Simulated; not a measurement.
**Defect calculation, host Si**

These are results of an electronic-structure code, DFT PBE, scalar-relativistic, plane waves, PAW, not measurements. Settings: 420 eV cutoff, 2×2×2 k-mesh, shifted by half a step, Gaussian smearing of 0.01 eV, collinear spin in charge 0 alone.

Host crystal, relaxed:

```
CELL_PARAMETERS angstrom
0.00000 2.73505 2.73505
2.73505 0.00000 2.73505
2.73505 2.73505 0.00000
ATOMIC_POSITIONS crystal
Si 0.75000 0.75000 0.75000
Si 0.50000 0.50000 0.50000
```

Supercell of 32 atoms, rows in host cell vectors: -1 -1 3; 3 -1 -1; -1 3 -1. Atoms relax at the host's cell from a start displaced at random by 0.06 Å near the defect, so other minima may exist. The cell is small, so energies carry finite-size errors of tenths of an eV. The host's Kohn–Sham gap is 0.61 eV. Atoms are taken from and returned to the elements' standard states. Charged cells are corrected for image charges with the computed static dielectric tensor (mean 13.0) and aligned with the host's potential at far atoms (alignment terms reach 0.34 eV; the program doubts the alignment in some charges, where it is up to 0.34 eV). No band-filling term is added, and the Fermi level counts from the host's valence band top.

Spin-orbit coupling is left out, which matters for the bands and energies of heavy elements.

The defect is a foreign atom on a Si site at (0.750, 0.750, 0.750) of the host cell.

```tsv
charge	E_f at the valence band top (eV)	over the neutral state (eV)	moment (μB)	largest move (Å)	atoms near the site
+1	0.54	-0.37	0.00	0.20	4 Si at 2.57 Å
0	0.91	0.00	0.50	0.21	4 Si at 2.58 Å
```

Among the charges computed the stable one is +1 at the valence band top, changing to 0 at 0.37 eV. In charge 0 the cell has partly filled bands: a level of the defect may be part filled, the carrier may sit in the host's bands, or levels may cross between the k points, so transitions that involve it are doubtful. Without the alignment that the program doubts, the level (+1/0) would lie at 0.71 eV, outside the gap, so these runs don't decide whether the defect changes charge there. Fractional moments come from partly filled bands of the small cell.

(1) Which element is it? Judge by the nearest distance in charge 0 and covalent radii.
A. F
B. Hf
C. B
D. O
E. Sb

## Answers

(1) E. The nearest neighbour is Si at 2.58 Å, and the summed covalent radii with Si are 1.95 Å for B, 1.68 Å for F, 2.86 Å for Hf, 1.77 Å for O, 2.50 Å for Sb, so Sb fits best. Bonds can miss such sums by a tenth of an ångström or more.

Cost: 3 runs of about 6.4 core-minutes in all, on Intel Xeon 6975P-C (Granite Rapids) (shared hosts).